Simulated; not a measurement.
A (001) slab of TiAl2 (Cmmm (No. 65)), 6 planes, outer planes Ti2Al (top) and Al (bottom), with 18 atoms (Ti6Al12) in a surface cell of A = 23.894 Å², as cut from the bulk:

```xyz
18
Lattice="3.9333 0.0000 0.0000 -1.9666 6.0747 0.0000 0.0000 0.0000 25.0194" Properties=species:S:1:pos:R:3 pbc="T T T"
Al    1.9666    3.9740    7.5000
Al    0.0000    2.1007    7.5000
Al    1.9666    0.0000    7.5000
Ti    1.9666    1.8956    9.5039
Ti    0.0000    4.1792    9.5039
Al    0.0000    0.0000    9.5039
Al    1.9666    3.9740   11.5077
Al    0.0000    2.1007   11.5077
Al    1.9666    0.0000   11.5077
Ti    1.9666    1.8956   13.5116
Ti    0.0000    4.1792   13.5116
Al    0.0000    0.0000   13.5116
Al    1.9666    3.9740   15.5155
Al    0.0000    2.1007   15.5155
Al    1.9666    0.0000   15.5155
Ti    1.9666    1.8956   17.5194
Ti    0.0000    4.1792   17.5194
Al    0.0000    0.0000   17.5194
```

All numbers below come from DFT PBE, scalar-relativistic, plane waves, PAW. Cutoff 420 eV; k points 9×6×1 on the computed 18-atom cell (Γ-centred); Gaussian smearing, width 0.10 eV; no spin polarisation. The cell repeats along c with a dipole correction in the vacuum.

Against the same 18 atoms in the bulk, the slab as cut lies 5.911 eV higher and the relaxed slab 5.689 eV higher.

Question: Work out the surface energy before and after relaxation.

Answer: The slab has two faces, so γ = (E_slab − N·E_bulk)/(2A), the mean of both. As cut: 5.911/(2 × 23.894) = 0.1237 eV/Å², and 1 eV/Å² = 16.02 J/m², so γ = 1.98 J/m². Relaxed: 5.689/(2 × 23.894) = 0.1190 eV/Å² = 1.91 J/m². Relaxation recovers 4 % of the cost of cutting.

Question: What is the ideal work of this cut, per area?

Answer: Griffith's ideal work is 2γ: 3.96 J/m² if the new faces stay rigid, 3.81 J/m² if they relax. One thickness was run, 6 planes, so γ can still shift with it.

Wall times, where recorded: PBE single point (2 runs, 6 to 18 atoms), 9.8 to 99 s each on 2 threads; PBE cell relaxation (6 atoms), 4.3 min on one thread; PBE relaxation (18 atoms), 7.8 min on 2 threads. They ran on various Arm Neoverse and Intel Xeon processors. Launch command of the longest: `dft run input.yaml --threads 2 --pin off --max-ram 5120MiB --backend cpu --events-out ev --progress --plain --runs-dir out`. The times give a sense of scale, and aren't a controlled comparison. The hosts were shared, so the times are rough. The program was a development build.
